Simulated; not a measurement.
# Piezoelectric tensor of BAs at 22 GPa (stress–strain coefficients)

These are results of an electronic-structure code, DFT LDA, scalar-relativistic, plane waves, PAW, not measurements. Cutoff 420 eV, 12×12×6 k-points (Γ-centred), fixed occupations. No spin polarisation.

The cell, relaxed at 22 GPa:
```
B As
1.0
     3.19873    0.00000    0.00000
    -1.59937    2.77018    0.00000
     0.00000    0.00000    5.30849
B As
2 2
Direct
  0.33333 0.66667 0.37407
  0.66667 0.33333 0.87407
  0.33333 0.66667 0.00093
  0.66667 0.33333 0.50093
```

Other phases may be more stable at this pressure. The bands were filled as in an insulator; under compression the gap may have closed between mesh points.

Problem. Give the relaxed-ion proper piezoelectric stress tensor e_iJ (C/m², Voigt columns xx yy zz yz xz xy).

Solution.
```
x    0.000  0.000  0.000  0.000 -0.183  0.000
y    0.000  0.000  0.000 -0.183  0.000  0.000
z   -0.234 -0.234  0.413  0.000  0.000  0.000
```
Signs follow the orientation of the cell as given.

Problem. With the elastic constants (GPa, Voigt order)
```
468.2 130.5  84.7   0.0   0.0   0.0
130.5 468.2  84.7   0.0   0.0   0.0
 84.7  84.7 541.8   0.0   0.0   0.0
  0.0   0.0   0.0 123.6   0.0   0.0
  0.0   0.0   0.0   0.0 123.6   0.0
  0.0   0.0   0.0   0.0   0.0 168.8
```
find the strain coefficients d = e·C⁻¹ (pC/N).

Solution.
```
x    0.00  0.00  0.00  0.00 -1.48  0.00
y    0.00  0.00  0.00 -1.48  0.00  0.00
z   -0.52 -0.52  0.93  0.00  0.00  0.00
```

This wurtzite form isn't the usual stable structure of the compound at low pressure.

Cost: 1 run of about 5 core-minutes, on AMD EPYC 7R43 (Zen 3) (shared hosts).